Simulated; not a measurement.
EuZn2As2

Level of theory: DFT, PBE, scalar-relativistic, collinear spin; plane waves to 420 eV with PAW datasets, Γ-centred 8×8×4 mesh, 0.05 eV Gaussian smearing; PAW files: the program's generated set soft_2.

```
CELL_PARAMETERS angstrom
4.25159 0.00000 0.00000
-2.12579 3.68198 0.00000
0.00000 0.00000 7.04337
ATOMIC_POSITIONS crystal
As 0.66667 0.33333 0.73629
As 0.33333 0.66667 0.26371
Eu 0.00000 0.00000 0.00000
Zn 0.66667 0.33333 0.36523
Zn 0.33333 0.66667 0.63477
```

The chain of runs began from a structure of the Materials Project database, expanded in volume; all values here are this work's own. Such entries can be computed or ordered models and not known phases.

The geometry is fixed. Moments are started on Eu in several ways. q is the propagation vector of an order in a doubled cell, in units of this cell's reciprocal vectors; doubled cells take an equivalent mesh or are counted from a ferromagnetic run in the same cell, unless said otherwise. Energies count from the first row, the state in which the cell was relaxed.

The starts:
- ferromagnetic
- no spin polarisation
- antiparallel, q = (0, 0, 1/2)
- antiparallel, q = (0, 1/2, 0)
- antiparallel, q = (0, 1/2, 1/2)

(1) Which start ends lowest?

Answer:

(1) Lowest: ferromagnetic, though «antiparallel, q = (0, 0, 1/2)» lies within 0.5 meV/atom, too near to part.

```
                          start  largest typed moment (μB)  ΔE (meV/atom)  gap on the mesh (eV)  P (GPa)  final spin moments (μB)
                  ferromagnetic                       7.00            0.0                 metal      0.0                  Eu 6.77
           no spin polarisation                       0.00         1432.1                 metal     -1.9                     none
  antiparallel, q = (0, 0, 1/2)                       7.00            0.5                 metal      0.0           Eu 6.77, -6.77
  antiparallel, q = (0, 1/2, 0)                       7.00            3.8                 metal      0.1           Eu 6.76, -6.76
antiparallel, q = (0, 1/2, 1/2)                       7.00            3.8                 metal      0.1           Eu 6.76, -6.76
```

The program noted a lower state or an instability beside: antiparallel, q = (0, 1/2, 0); antiparallel, q = (0, 1/2, 1/2). The lower rows of the table may be what it saw.

The atoms aren't at rest in: no spin polarisation (forces up to 0.20 eV/Å), so relaxing would lower that row.

The row without spin polarisation prices the pairing of the open shell's electrons, not a magnetic ordering energy.

Only orders that fit these small cells were tried, so the real crystal's order may be another.

Hund's first rule gives Eu²⁺ with 7 f electrons 7 unpaired spins, a spin moment of 7 μB; the run has 6.77 μB on Eu (atomic spheres) and 6.88 f electrons on orthogonalised orbitals. The moment is close to the ion's, so in this run the shell is localised and nearly fully polarised.

Without a U the 4f levels of Eu lie too near the Fermi level, so their share of the states there, and what hangs on it, is overstated. These numbers lack spin–orbit coupling. Site moments are of spin, integrated over atomic spheres.

The open shells may stand above their lowest state.

Timing: 7 of the runs behind this (inputs of 5 to 10 atoms) took 6.4 s to 2.5 min of wall time each (median 39 s), on 4 threads of Arm Neoverse V2. Among them: PBE single point (5 runs, 5 to 10 atoms), 6.4 s to 2.5 min each; PBE cell relaxation (5 atoms), 39 s. Launch command: `dft run input.yaml --threads 4 --pin off --max-ram 7168MiB --backend cpu --events-out ev --progress --plain --runs-dir out`. The times give a sense of scale, and aren't a controlled comparison. The hosts were shared, and the program was a development build.
